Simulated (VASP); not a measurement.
Set up this calculation in VASP 6.6.1, as the native input.

```yaml
Task: single point
Functional: PBEsol
Potentials_or_basis: VASP PAW PBE potentials, release 64 (Mn_pv, Se)
Cutoff: 520 eV
k_mesh: 7 × 7 × 4
Occupations: gaussian, width 0.05 eV
Spin: collinear spin, antiferromagnetic start
Starting_moments: "[4.0, -4.0, 0.0, 0.0] μB"
Hubbard_terms: Mn d U = 4 eV
Further_INCAR_settings: ALGO = Normal; EDIFF = 1e-06; NBANDS = 31
```

The structure of MnSe lies in POSCAR:

```
MnSe
1.0
    0.0000000000      2.7239995800      2.7239995800
    2.7239995800      0.0000000000      2.7239995800
    5.4479991600      5.4479991600      0.0000000000
Mn Se
2 2
Direct
    0.0000000000      0.0000000000      0.0000000000
    0.0000000000      0.0000000000      0.5000000000
    0.5000000000      0.5000000000      0.2500000000
    0.5000000000      0.5000000000      0.7500000000
```

One way to write it, as run:

INCAR

```
PREC = Accurate ; ENCUT = 520
EDIFF = 1E-6 ; ISMEAR = 0
SIGMA = 0.05 ; LREAL = False
LASPH = True ; NELM = 150
ALGO = Normal ; ISIF = 2
LWAVE = False ; LCHARG = False
ISPIN = 2 ; MAGMOM = 4 -4 0 0
LORBIT = 11 ; LMAXMIX = 4
LDAU = True ; LDAUTYPE = 2
LDAUL = 2 -1 ; LDAUU = 4 0
LDAUJ = 0 0 ; LDAUPRINT = 1
GGA = PS ; NBANDS = 31
```

KPOINTS

```
regular mesh
0
Gamma
  7 7 4
```

Potentials or basis: VASP PAW PBE potentials, release 64 (Mn_pv, Se).

Launch:

```sh
$ cat potpaw_PBE.64/Mn_pv/POTCAR potpaw_PBE.64/Se/POTCAR > POTCAR
$ mpirun -np 1 vasp_std > vasp.out
```

Results of the run:

```yaml
Pressure: -0.4 GPa
Band_gap_on_the_k_mesh: 1.66 eV
Net_moment: 0.00 μB per cell
Site_moments: Mn +4.51, -4.51; Se +0.00 μB
Valence_electrons_inside_the_program's_atomic_spheres: Mn 11.28; Se 3.91
```

Caveat: the PAW data sets were made with another functional, which shifts forces and pressure a little; an odd mesh through Γ misses points on the zone boundary, where band edges often lie.

Wall time 2.4 min on 1 thread of Intel(R) Xeon(R) 6975P-C (Granite Rapids), on a shared host, peak memory 0.4 GiB.
